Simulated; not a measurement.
# LiFeAs (P4/nmm): from the first guess to the electronic structure

Task: find the zero-pressure cell of LiFeAs (P4/nmm) and describe its electrons.

Method: DFT PBE, scalar-relativistic, plane waves, PAW.

Spin polarisation is switched off on purpose; where the compound carries moments, volume, stiffness and gap are then not the real material's.

**The experiment to reproduce.**

From “One-sign order parameter in iron based superconductor”, 2011, arxiv:1110.6922, for a powder of LiFeAs: lattice constant a 3.7701 ± 0.0015 Å; lattice constant c 6.3512 ± 0.0025 Å.

The runs below are set against these values where they give the same quantity.

## Step 1: The system as given

It takes space group P4/nmm (No. 129, tetragonal). The conventional cell has a = 3.768 Å, b = 3.768 Å, c = 6.315 Å, α = 90.00°, β = 90.00°, γ = 90.00°. Around Li (site symmetry 4mm) lie 5 As at 2.64 to 2.75 Å and 4 Fe at 2.88 Å. Fe (site symmetry -4m2) is surrounded by 4 As at 2.40 Å and 4 Fe at 2.66 Å. As (site symmetry 4mm) has 4 Fe at 2.40 Å and 5 Li at 2.64 to 2.75 Å as nearest neighbours.

Coordinates:

```cif
data_structure
_symmetry_space_group_name_H-M 'P 1'
_symmetry_Int_Tables_number 1
_cell_length_a 3.7678
_cell_length_b 3.7678
_cell_length_c 6.3151
_cell_angle_alpha 90.000
_cell_angle_beta 90.000
_cell_angle_gamma 90.000
_cell_volume 89.65
loop_
_atom_site_label
_atom_site_type_symbol
_atom_site_fract_x
_atom_site_fract_y
_atom_site_fract_z
_atom_site_occupancy
Li1 Li 0.50000 0.00000 0.65500 1
Li2 Li 0.00000 0.50000 0.34500 1
Fe1 Fe 0.00000 0.00000 0.00000 1
Fe2 Fe 0.50000 0.50000 0.00000 1
As1 As 0.50000 0.00000 0.23626 1
As2 As 0.00000 0.50000 0.76374 1
```

## Step 2: Relaxing cell and atoms

input.yaml

```yaml
crystal:
  lattice:
    - [3.7678, 0.0, 0.0]
    - [0.0, 3.7678, 0.0]
    - [0.0, 0.0, 6.3151]
  atoms:
    - { symbol: Li, position: [0.5, 0.0, 0.655] }
    - { symbol: Li, position: [0.0, 0.5, 0.345] }
    - { symbol: Fe, position: [0.0, 0.0, 0.0] }
    - { symbol: Fe, position: [0.5, 0.5, 0.0] }
    - { symbol: As, position: [0.5, 0.0, 0.23626] }
    - { symbol: As, position: [0.0, 0.5, 0.76374] }
basis:
  ecutwfc: 420
  ecutrho_ratio: 4
kpoints:
  mp_grid: { grid: [10, 10, 6] }
hamiltonian:
  xc: pbe
scf:
  occupations: { method: gaussian, width: 0.05 }
output:
  forces: true
  stress: true
  eigenvalues: true
relax:
  f_tol: 0.01
  max_steps: 60
  cell: { stress_tol: 0.04 }
```

The run is started by

```sh
$ dft run input.yaml --threads 2 --pin off --max-ram 5120MiB --backend cpu --events-out ev --progress --plain --runs-dir out
```

Standard output:

```text
Warning: RAYON_NUM_THREADS=2 ignored (pool sized by the plan → 2); use --threads N
Engine: dft, aarch64-unknown-linux-gnu
Pseudopotentials: kind: paw
Pseudopotential: Li, paw, valence charge 3, recommended cutoff 420 eV (normal), Li.paw
Pseudopotential: Fe, paw, valence charge 16, recommended cutoff 420 eV (normal), Fe.paw
Pseudopotential: As, paw, valence charge 15, recommended cutoff 420 eV (normal), As.paw
Functional definition: PBE
  parameter kappa = 0.804
  parameter beta = 0.06672455060314922
  exchange = pbe_x(kappa = kappa, mu = beta*pi^2/3)
  correlation = pbe_c(beta = beta)
Crystal: 6 atoms, lattice volume = 89.651 Å³
Basis set: ecut = 420 eV, 1741 PW (Γ), exchange–correlation on 54×54×90 points (8 copies of the dense FFT grid, shifted against one another)
Bands: 41, of which v1, the nominal top of the filled ones, is band 34 counted from 1 (33 counted from 0)
Symmetry: 16 space group operations
Space group: P4/nmm (ITA 129), of the structure as read, at distance tolerance 4.5e-5 Å
k-points: 84 of 600
Non-local potential: Li, projectors of the file, l = 0: 3, l = 1: 2, l = 2: 1
Non-local potential: Fe, projectors of the file, l = 0: 3, l = 1: 2, l = 2: 3, l = 3: 1
Non-local potential: As, projectors of the file, l = 0: 2, l = 1: 2, l = 2: 3, l = 3: 1
PAW form: soft (Blöchl's): semilocal exchange-correlation on the pseudo side does not see the compensation charge
PAW one-centre angular grid: Li, 110 points (default); XC on 64 Gauss nodes
PAW one-centre angular grid: Fe, 590 points (default); XC on 64 Gauss nodes
PAW one-centre angular grid: As, 590 points (default); XC on 64 Gauss nodes
Initial density: superposition of atomic densities (neutral atoms: chi_scale 0, normalization atom), corrected by the library's trained network
Initial wavefunctions: pseudopotential atomic-orbital guess
Functional: x = pbe(κ = 0.804, μ = 0.2195149727645171), c = pbe(β = 0.06672455060314922)
SCF iter   1: F=—  HF=-19085.097304 eV  |F-HF|=—  |Δ(HF+E_count)|=         —  Δρ=3.60e-3  dr2=7.87e-3  ethr=1.77e-3  ⟨swp⟩=6.2  Hψ=12382  notcnv=0  defer=1
preconditioner: auto → LDOS  [metal: Δε(μ)=0.002 eV  Ē_g=6.168 eV  σ=0.050 eV  W_gap=0.02  n_scr=36 (ndim 8)  ℏωp=20.8 eV  f_vac=0.018  D(μ)=5.17/eV (n_scr^D=46)  β→1.0]
SCF iter   2: F=—  HF=-19085.098479 eV  |F-HF|=—  |Δ(HF+E_count)|=   1.18e-3  Δρ=3.72e-3  dr2=8.41e-3  ethr=1.16e-5  ⟨swp⟩=2.3  Hψ=7170  notcnv=0  defer=160
SCF iter   3: F=—  HF=-19085.097379 eV  |F-HF|=—  |Δ(HF+E_count)|=   1.10e-3  Δρ=1.54e-3  dr2=1.61e-3  ethr=1.16e-5  ⟨swp⟩=2.0  Hψ=6221  notcnv=0  defer=160
SCF iter   4: F=—  HF=-19085.097162 eV  |F-HF|=—  |Δ(HF+E_count)|=   2.17e-4  Δρ=5.10e-4  dr2=1.04e-4  ethr=2.37e-6  ⟨swp⟩=2.0  Hψ=3913  notcnv=0  defer=160
SCF iter   5: F=—  HF=-19085.097136 eV  |F-HF|=—  |Δ(HF+E_count)|=   2.54e-5  Δρ=6.48e-5  dr2=2.42e-6  ethr=1.53e-7  ⟨swp⟩=2.0  Hψ=4055  notcnv=0  defer=160
SCF iter   6: F=—  HF=-19085.097124 eV  |F-HF|=—  |Δ(HF+E_count)|=   1.16e-5  Δρ=6.70e-6  dr2=1.61e-8  ethr=1.47e-10  ⟨swp⟩=7.1  Hψ=17105  notcnv=0
SCF iter   7: F=-19085.097125 eV  HF=-19085.097125 eV  |F-HF|=2.09e-9  |Δ(HF+E_count)|=   1.95e-8  Δρ=1.44e-6  dr2=2.37e-9  ethr=2.37e-11  ⟨swp⟩=2.0  Hψ=11342  notcnv=0
SCF 1 converged in 7 iterations: F = -19085.097125 eV  dr2 = 2.37e-9
relax step   1: F+E_penalty+E_count = -19085.09712451 eV  Δ(F+E_penalty+E_count) = +0.000e0 eV  max|allowed force component| = 1.219e0 eV/Å  Δτ_max = 0.0000 Å  P = -5.144 GPa  Ω = 89.651 Å³  (7 SCF iters, dr2 threshold 1.00e-7 eV, accepted)
Crystal: 6 atoms, lattice volume = 87.591 Å³
Basis set: ecut = 420 eV, 1709 PW (Γ), exchange–correlation on 54×54×90 points (8 copies of the dense FFT grid, shifted against one another)
Initial density: handed on by an earlier stage of this run
Initial wavefunctions: those handed on with the density
iter 1 solved again at ethr=8.81e-4 eV; its pass at ethr=3.10e-3 eV (dr2=5.99e-1 eV) is discarded
SCF iter   1: F=—  HF=-19085.312396 eV  |F-HF|=—  |Δ(HF+E_count)|=         —  Δρ=1.70e-2  dr2=5.97e-1  ethr=8.81e-4  ⟨swp⟩=1.0  Hψ=15540  notcnv=0
preconditioner: auto → LDOS  [metal: Δε(μ)=0.010 eV  Ē_g=6.442 eV  σ=0.050 eV  W_gap=0.12  n_scr=28 (ndim 8)  ℏωp=21.0 eV  f_vac=0.027  D(μ)=3.06/eV (n_scr^D=20)  β→1.0]
SCF iter   2: F=—  HF=-19085.469394 eV  |F-HF|=—  |Δ(HF+E_count)|=   1.57e-1  Δρ=3.65e-2  dr2=2.17e0  ethr=8.78e-4  ⟨swp⟩=4.2  Hψ=6028  notcnv=0  defer=7  recentre
SCF iter   3: F=—  HF=-19085.245834 eV  |F-HF|=—  |Δ(HF+E_count)|=   2.24e-1  Δρ=5.13e-3  dr2=3.47e-2  ethr=8.78e-4  ⟨swp⟩=3.0  Hψ=5317  notcnv=0  defer=183
SCF iter   4: F=—  HF=-19085.242986 eV  |F-HF|=—  |Δ(HF+E_count)|=   2.85e-3  Δρ=1.14e-3  dr2=6.95e-4  ethr=5.11e-5  ⟨swp⟩=2.0  Hψ=4197  notcnv=0  defer=183
SCF iter   5: F=—  HF=-19085.242886 eV  |F-HF|=—  |Δ(HF+E_count)|=   1.00e-4  Δρ=1.57e-4  dr2=1.24e-5  ethr=1.02e-6  ⟨swp⟩=2.3  Hψ=5435  notcnv=0  defer=183
SCF iter   6: F=—  HF=-19085.242908 eV  |F-HF|=—  |Δ(HF+E_count)|=   2.21e-5  Δρ=7.48e-5  dr2=3.72e-6  ethr=1.82e-8  ⟨swp⟩=2.0  Hψ=5706  notcnv=0  defer=183
SCF iter   7: F=-19085.242908 eV  HF=-19085.242908 eV  |F-HF|=3.81e-7  |Δ(HF+E_count)|=   7.16e-8  Δρ=2.18e-5  dr2=4.69e-7  ethr=8.82e-10  ⟨swp⟩=8.8  Hψ=17131  notcnv=0
SCF 2 converged in 7 iterations: F = -19085.242908 eV  dr2 = 4.69e-7
relax step   2: F+E_penalty+E_count = -19085.24290763 eV  Δ(F+E_penalty+E_count) = -1.458e-1 eV  max|allowed force component| = 4.871e-1 eV/Å  Δτ_max = 0.1226 Å  P = -1.468 GPa  Ω = 87.591 Å³  energy of the carried Pulay correction = +3.878e-4 eV  (7 SCF iters, dr2 threshold 6.00e-7 eV, accepted)
Crystal: 6 atoms, lattice volume = 87.103 Å³
Basis set: ecut = 420 eV, 1693 PW (Γ), exchange–correlation on 54×54×90 points (8 copies of the dense FFT grid, shifted against one another)
iter 1 solved again at ethr=1.52e-5 eV; its pass at ethr=3.10e-3 eV (dr2=1.04e-2 eV) is discarded
SCF iter   1: F=—  HF=-19085.272847 eV  |F-HF|=—  |Δ(HF+E_count)|=         —  Δρ=3.48e-3  dr2=1.08e-2  ethr=1.52e-5  ⟨swp⟩=2.0  Hψ=15844  notcnv=0
preconditioner: auto → LDOS  [metal: Δε(μ)=0.017 eV  Ē_g=6.463 eV  σ=0.050 eV  W_gap=0.19  n_scr=28 (ndim 8)  ℏωp=21.1 eV  f_vac=0.030  D(μ)=3.04/eV (n_scr^D=20)  β→1.0]
SCF iter   2: F=—  HF=-19085.274459 eV  |F-HF|=—  |Δ(HF+E_count)|=   1.61e-3  Δρ=2.02e-3  dr2=1.51e-2  ethr=1.52e-5  ⟨swp⟩=2.5  Hψ=6275  notcnv=0
SCF iter   3: F=—  HF=-19085.270910 eV  |F-HF|=—  |Δ(HF+E_count)|=   3.55e-3  Δρ=4.94e-4  dr2=1.90e-4  ethr=1.52e-5  ⟨swp⟩=2.1  Hψ=5213  notcnv=0
SCF iter   4: F=—  HF=-19085.270826 eV  |F-HF|=—  |Δ(HF+E_count)|=   8.37e-5  Δρ=5.14e-4  dr2=2.04e-4  ethr=2.80e-7  ⟨swp⟩=2.0  Hψ=6109  notcnv=0
SCF iter   5: F=—  HF=-19085.270804 eV  |F-HF|=—  |Δ(HF+E_count)|=   2.23e-5  Δρ=4.30e-5  dr2=7.16e-7  ethr=2.80e-7  ⟨swp⟩=2.0  Hψ=3977  notcnv=0
SCF iter   6: F=-19085.270803 eV  HF=-19085.270804 eV  |F-HF|=4.38e-7  |Δ(HF+E_count)|=   6.20e-8  Δρ=2.43e-5  dr2=3.41e-7  ethr=8.82e-10  ⟨swp⟩=6.5  Hψ=15160  notcnv=0
SCF 3 converged in 6 iterations: F = -19085.270803 eV  dr2 = 3.41e-7
relax step   3: F+E_penalty+E_count = -19085.27080324 eV  Δ(F+E_penalty+E_count) = -2.790e-2 eV  max|allowed force component| = 3.192e-2 eV/Å  Δτ_max = 0.0521 Å  P = +0.385 GPa  Ω = 87.103 Å³  energy of the carried Pulay correction = +4.809e-4 eV  (6 SCF iters, dr2 threshold 6.00e-7 eV, accepted)
Crystal: 6 atoms, lattice volume = 87.429 Å³
iter 1 solved again at ethr=6.65e-8 eV; its pass at ethr=3.10e-3 eV (dr2=4.52e-5 eV) is discarded
SCF iter   1: F=—  HF=-19085.271265 eV  |F-HF|=—  |Δ(HF+E_count)|=         —  Δρ=2.45e-4  dr2=4.69e-5  ethr=6.65e-8  ⟨swp⟩=3.0  Hψ=18051  notcnv=0
preconditioner: auto → LDOS  [metal: Δε(μ)=0.015 eV  Ē_g=6.453 eV  σ=0.050 eV  W_gap=0.17  n_scr=28 (ndim 8)  ℏωp=21.0 eV  f_vac=0.030  D(μ)=2.74/eV (n_scr^D=20)  β→1.0]
SCF iter   2: F=—  HF=-19085.271223 eV  |F-HF|=—  |Δ(HF+E_count)|=   4.22e-5  Δρ=2.82e-4  dr2=5.65e-5  ethr=6.65e-8  ⟨swp⟩=2.0  Hψ=6309  notcnv=0
SCF iter   3: F=—  HF=-19085.271206 eV  |F-HF|=—  |Δ(HF+E_count)|=   1.73e-5  Δρ=1.28e-4  dr2=1.06e-5  ethr=6.65e-8  ⟨swp⟩=2.0  Hψ=6155  notcnv=0
SCF iter   4: F=—  HF=-19085.271204 eV  |F-HF|=—  |Δ(HF+E_count)|=   1.78e-6  Δρ=3.78e-5  dr2=2.00e-6  ethr=1.56e-8  ⟨swp⟩=2.0  Hψ=4311  notcnv=0
SCF iter   5: F=-19085.271204 eV  HF=-19085.271204 eV  |F-HF|=2.55e-7  |Δ(HF+E_count)|=   1.81e-7  Δρ=1.72e-5  dr2=2.84e-7  ethr=7.84e-10  ⟨swp⟩=3.9  Hψ=14697  notcnv=0
SCF 4 converged in 5 iterations: F = -19085.271204 eV  dr2 = 2.84e-7
relax step   4: F+E_penalty+E_count = -19085.27120360 eV  Δ(F+E_penalty+E_count) = -4.004e-4 eV  max|allowed force component| = 1.027e-3 eV/Å  Δτ_max = 0.0026 Å  P = +0.005 GPa  Ω = 87.429 Å³  energy of the carried Pulay correction = +4.186e-4 eV  (5 SCF iters, dr2 threshold 5.33e-7 eV, accepted)
Initial wavefunctions: pseudopotential atomic-orbital guess (no wavefunctions were taken with the density)
iter 1 solved again at ethr=1.92e-7 eV; its pass at ethr=3.10e-3 eV (dr2=1.30e-4 eV) is discarded
SCF iter   1: F=—  HF=-19085.270633 eV  |F-HF|=—  |Δ(HF+E_count)|=         —  Δρ=1.73e-4  dr2=8.31e-7  ethr=1.92e-7  ⟨swp⟩=3.0  Hψ=20070  notcnv=0
preconditioner: auto → LDOS  [metal: Δε(μ)=0.015 eV  Ē_g=6.454 eV  σ=0.050 eV  W_gap=0.16  n_scr=28 (ndim 8)  ℏωp=21.0 eV  f_vac=0.031  D(μ)=2.71/eV (n_scr^D=20)  β→1.0]
SCF iter   2: F=—  HF=-19085.270850 eV  |F-HF|=—  |Δ(HF+E_count)|=   2.17e-4  Δρ=2.40e-5  dr2=5.18e-7  ethr=1.22e-9  ⟨swp⟩=2.0  Hψ=6071  notcnv=0
SCF iter   3: F=—  HF=-19085.270850 eV  |F-HF|=—  |Δ(HF+E_count)|=   1.05e-7  Δρ=2.93e-5  dr2=6.64e-7  ethr=7.61e-10  ⟨swp⟩=2.0  Hψ=5675  notcnv=0
SCF iter   4: F=—  HF=-19085.270850 eV  |F-HF|=—  |Δ(HF+E_count)|=   1.44e-8  Δρ=6.12e-6  dr2=3.24e-8  ethr=7.61e-10  ⟨swp⟩=2.0  Hψ=3882  notcnv=0
SCF iter   5: F=—  HF=-19085.270850 eV  |F-HF|=—  |Δ(HF+E_count)|=   1.36e-8  Δρ=2.50e-6  dr2=5.08e-9  ethr=4.76e-11  ⟨swp⟩=2.0  Hψ=5130  notcnv=0
SCF iter   6: F=—  HF=-19085.270850 eV  |F-HF|=—  |Δ(HF+E_count)|=   1.12e-9  Δρ=4.36e-7  dr2=1.22e-10  ethr=7.46e-12  ⟨swp⟩=2.0  Hψ=5428  notcnv=0
SCF iter   7: F=-19085.270850 eV  HF=-19085.270850 eV  |F-HF|=3.64e-12  |Δ(HF+E_count)|=  2.55e-11  Δρ=4.93e-8  dr2=1.17e-12  ethr=1.00e-12  ⟨swp⟩=4.0  Hψ=12363  notcnv=0
SCF 5 converged in 7 iterations: F = -19085.270850 eV  dr2 = 1.17e-12
relax step   5: F+E_penalty+E_count = -19085.27084967 eV  Δ(F+E_penalty+E_count) = +3.539e-4 eV  max|allowed force component| = 9.753e-4 eV/Å  Δτ_max = 0.0000 Å  P = +0.008 GPa  Ω = 87.429 Å³  stress off target by 2.86e-2 GPa  SCF on the basis re-selected at this cell (its energy is not comparable with the rows above)  (7 SCF iters)
basis re-selected at this cell: Δ(F+E_penalty+E_count) = +3.539e-4 eV, ΔP = +0.003 GPa vs the last step (what re-selecting the basis moved, of the pressure what is left beyond the Pulay correction that the steps carried, after the strain that the cell walked since its last selection, with what the two solves' SCF thresholds leave and, on support functions, any second-order correction that the steps lacked; it is no measure of the basis error at this ecutwfc). This SCF's stress stands 2.86e-2 GPa from its target on what of the cell is left free (relax.cell.stress_tol is 4.00e-2 GPa) and its largest allowed force component is 9.75e-4 eV/Å (relax.f_tol is 1.00e-2 eV/Å): within both
SCF converged after 7 iterations
Free energy (F): -19085.270850 eV
Harris-Foulkes:  -19085.270850 eV  (|F-HF|=3.64e-12)
Internal energy: -19085.267457 eV  (E = F + TS)
E sigma→0 (E₀):  -19085.269153 eV
Entropy (-TS):   -0.003393 eV (-0.565 meV/atom)
Fermi energy:    10.827949 eV
--- Per-component energies (eV) ---
  E_band       = -1233.427875
  E_kinetic    = 965.066266
  E_local      = -11621.697117  (includes V_loc(G=0)·N_el)
  E_nonlocal   = -972.239064
  E_hartree    = 5526.152548
  E_xc         = -419.360018
  E_vxc        = -494.960298  (∫ρ·V_xc dr)
  E_paw        = -6446.283802  (= ΣΔE_a)
  E_vpaw       = -161.904525  (= ΣTr[D̂ρ^β])
  E_aug_tail   = 0.001868  (compensation charges beyond the density's cutoff)
  E_ewald      = -6116.908137
  E_smearing   = -0.003393  (= −TS)
  E_closure    = -0.000000  (closes the sum)
  Σ components = -19085.270850   (vs F -19085.270850, Δ=0.00e0)
--- Forces (eV/Å), atoms counted from 1 ---
  atom   1  Li     0.00000000     0.00000000    -0.00021742
  atom   2  Li     0.00000000     0.00000000     0.00021742
  atom   3  Fe    -0.00000000     0.00000000    -0.00000000
  atom   4  Fe    -0.00000000     0.00000000     0.00000000
  atom   5  As     0.00000000     0.00000000    -0.00097528
  atom   6  As     0.00000000     0.00000000     0.00097528
  max |Σ_I F_I| component: 3.47e-18 eV/Å
--- Stress (GPa, compression-positive) ---
        0.026286       0.000000       0.000000
        0.000000       0.026286       0.000000
        0.000000       0.000000      -0.028634
  P = ⅓ Tr σ = 0.0080 GPa (0.080 kbar)
--- Band table (eV; the first three rows and the last of 84) ---
  k-point 0: bands = ["-75.6493", "-75.6242", "-41.8537", "-41.8537", "-41.7359", "-41.7359", "-41.6562", "-41.6283", "-35.3261", "-35.3216", "-24.5478", "-24.5447", "-24.5355", "-24.5344", "-24.5268", "-24.5268", "-24.5267", "-24.5267", "-24.5106", "-24.5105", "-1.7244", "-0.1866", "5.3175", "6.8021", "7.4653", "7.4653", "8.4365", "8.4365", "8.4470", "9.9984", "10.1474", "10.9118", "10.9118", "11.0358", "11.7718", "12.5359", "13.9778", "13.9778", "14.0930", "15.8603", "15.9543"]
  k-point 1: bands = ["-75.6493", "-75.6242", "-41.8537", "-41.8537", "-41.7359", "-41.7359", "-41.6562", "-41.6283", "-35.3261", "-35.3216", "-24.5478", "-24.5447", "-24.5355", "-24.5344", "-24.5269", "-24.5269", "-24.5266", "-24.5266", "-24.5106", "-24.5105", "-1.6873", "-0.2653", "5.4808", "6.7767", "7.4288", "7.4288", "8.4471", "8.4970", "8.4970", "10.0180", "10.1615", "10.9379", "10.9379", "11.0357", "11.7718", "11.9968", "13.7298", "13.7298", "14.5670", "15.8231", "15.8586"]
  k-point 2: bands = ["-75.6493", "-75.6242", "-41.8537", "-41.8537", "-41.7359", "-41.7359", "-41.6562", "-41.6283", "-35.3260", "-35.3217", "-24.5477", "-24.5447", "-24.5354", "-24.5344", "-24.5269", "-24.5269", "-24.5266", "-24.5266", "-24.5107", "-24.5104", "-1.6013", "-0.4305", "5.8590", "6.6895", "7.3655", "7.3655", "8.4474", "8.6095", "8.6095", "10.0956", "10.1901", "11.0009", "11.0009", "11.0354", "11.1787", "11.7718", "13.3107", "13.3107", "15.2415", "15.5926", "15.8363"]
  k-point 83: bands = ["-75.6365", "-75.6365", "-41.8695", "-41.8695", "-41.7244", "-41.7244", "-41.6416", "-41.6416", "-35.3228", "-35.3228", "-24.5426", "-24.5426", "-24.5359", "-24.5359", "-24.5299", "-24.5299", "-24.5271", "-24.5271", "-24.5089", "-24.5089", "0.1554", "0.1554", "5.5277", "5.5277", "7.0366", "7.0366", "8.3855", "8.3855", "8.8912", "8.8912", "9.2182", "9.2182", "10.1308", "10.1308", "10.6918", "10.6918", "12.1216", "12.1216", "16.2574", "16.2574", "16.5348"]
--- Relaxed structure (4 steps of the walk, 4 accepted, 1 SCFs on fresh bases) ---
  F+E_penalty+E_count = -19085.27084967 eV   max|allowed force component| = 9.753e-4 eV/Å   (the final SCF, on the basis selected at the relaxed cell)
  cell:  # Å, volume = 87.4292 Å³
    - [3.7827817445940353, 1.0133427692072831e-35, 0.0]
    - [1.0133427692072831e-35, 3.7827817445940353, 0.0]
    - [0.0, 0.0, 6.109896597934584]
  atoms:
    - { symbol: Li, position: [0.5, 6.65566453037373e-36, 0.6665770385358843] }
    - { symbol: Li, position: [-2.369416572813048e-35, 0.5, 0.33342296146411565] }
    - { symbol: Fe, position: [2.742133786513977e-35, -1.3311329060747461e-36, 5.493890757000862e-19] }
    - { symbol: Fe, position: [0.5, 0.5, 5.493890757000862e-19] }
    - { symbol: As, position: [0.5, 2.662265812149491e-37, 0.22396213539984924] }
    - { symbol: As, position: [4.65896517126161e-36, 0.5, 0.7760378646001508] }
```

Wall time 57 s (2 threads of Arm Neoverse V2, shared host); peak memory 0.54 GiB.

How the relaxation went:

```csv
step,energy from step 1 (meV/atom),largest force component (eV/Å),pressure (GPa),volume (Å³/atom)
1,0.0,1.219,-5.14,14.942
2,-24.3,0.487,-1.47,14.598
3,-28.9,0.032,0.38,14.517
4,-29.0,0.001,0.01,14.572
5,-29.0,0.001,0.01,14.572
```

Step 1 is the start. Step 5 repeats the geometry before it on a plane-wave basis chosen anew for the final cell, which shifts the energy by +0.1 meV/atom.

Read off: volume 14.572 Å³/atom, pressure 0.01 GPa, a metal on this mesh.

## Step 3: The cell, before and after

The cell before and after:

| cell as typed | before | after | change |
| --- | --- | --- | --- |
| a (Å) | 3.768 | 3.783 | +0.4 % |
| b (Å) | 3.768 | 3.783 | +0.4 % |
| c (Å) | 6.315 | 6.110 | -3.2 % |
| volume (Å³/atom) | 14.942 | 14.572 | -2.5 % |
| shortest distance (Å) | 2.403 | 2.334 | -2.9 % |
| space group | P4/nmm | P4/nmm | same |

(Continued in part 2 of 2.)
